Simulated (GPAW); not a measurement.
Write an ASE script for GPAW 26.7.0 that does the following.

* Task: band structure
* Functional: LDA
* Potentials or basis: the program's PAW data sets (release 1.2.1) made for this functional
* Cutoff: 600 eV
* Basis: pw
* k mesh: 7 × 7 × 7
* Occupations: fermi-dirac, width 0.05 eV
* Spin: no spin polarisation
* Maxiter: 150
* Band path: GXMGRX,MR
* Band points: 80

Ti3In:

```
In Ti
1.0
     4.15623    0.00000    0.00000
     0.00000    4.15623    0.00000
     0.00000    0.00000    4.15623
In Ti
1 3
Cartesian
  0.0000 0.0000 0.0000
  2.0781 2.0781 0.0000
  2.0781 0.0000 2.0781
  0.0000 2.0781 2.0781
```

The cell comes from a database or a generator and needn't be the stable form of this composition.

The input as run:

run.py

```python
from ase import Atoms
from ase.dft.bandgap import bandgap
from ase.io import write
from ase.units import GPa
from gpaw import GPAW, PW

atoms = Atoms(['In', 'Ti', 'Ti', 'Ti'],
              cell=[[4.1562282633, 0.0, 0.0],
                    [0.0, 4.1562282633, 0.0],
                    [0.0, 0.0, 4.1562282633]],
              scaled_positions=[[0.0, 0.0, 0.0],
                                [0.5, 0.5, 0.0],
                                [0.5, 0.0, 0.5],
                                [0.0, 0.5, 0.5]],
              pbc=True)

calc = GPAW(mode=PW(600),
            xc='LDA',
            kpts={'size': (7, 7, 7), 'gamma': True},
            occupations={'name': 'fermi-dirac', 'width': 0.05},
            nbands=44,
            convergence={'density': 1e-05, 'energy': 1e-05},
            maxiter=150,
            txt='gpaw.txt')
atoms.calc = calc
energy = atoms.get_potential_energy()
forces = atoms.get_forces()
stress = atoms.get_stress()
calc.write('gs.gpw')
write('result.traj', atoms)
print(f'Energy: {energy:.6f} eV')
print('Forces (eV/A):')
print(forces.round(4))
print('Stress (GPa):', (stress / GPa).round(3))
print('Fermi level:', round(calc.get_fermi_level(), 4), 'eV')
print(f'Gap: {bandgap(calc)[0]:.4f} eV, direct: {bandgap(calc, direct=True)[0]:.4f} eV')

path = atoms.cell.bandpath('GXMGRX,MR', npoints=80, eps=1e-4)
bs_calc = calc.fixed_density(kpts=path, symmetry='off', nbands=63,
                             convergence={'bands': 'CBM+6.0', 'eigenstates': 1e-6}, txt='bands.txt')
bs = bs_calc.band_structure()
bs.write('bs.json')
print(f'Gap on the path: {bandgap(bs_calc)[0]:.4f} eV')
```

Potentials or basis: the program's PAW data sets (release 1.2.1) made for this functional, pw.

Command:

```bash
$ OMP_NUM_THREADS=1 python run.py
```

Results of the run:

```json
{"Pressure": "-8.2 GPa", "Band gap along the path": "none (metal or under the smearing width)"}
```

Caveat: spin-orbit coupling is left out, which moves the levels of the heavy elements.

Wall time 2.8 min on 1 thread of Arm Neoverse V1 (shared host), peak memory 0.48 GiB.
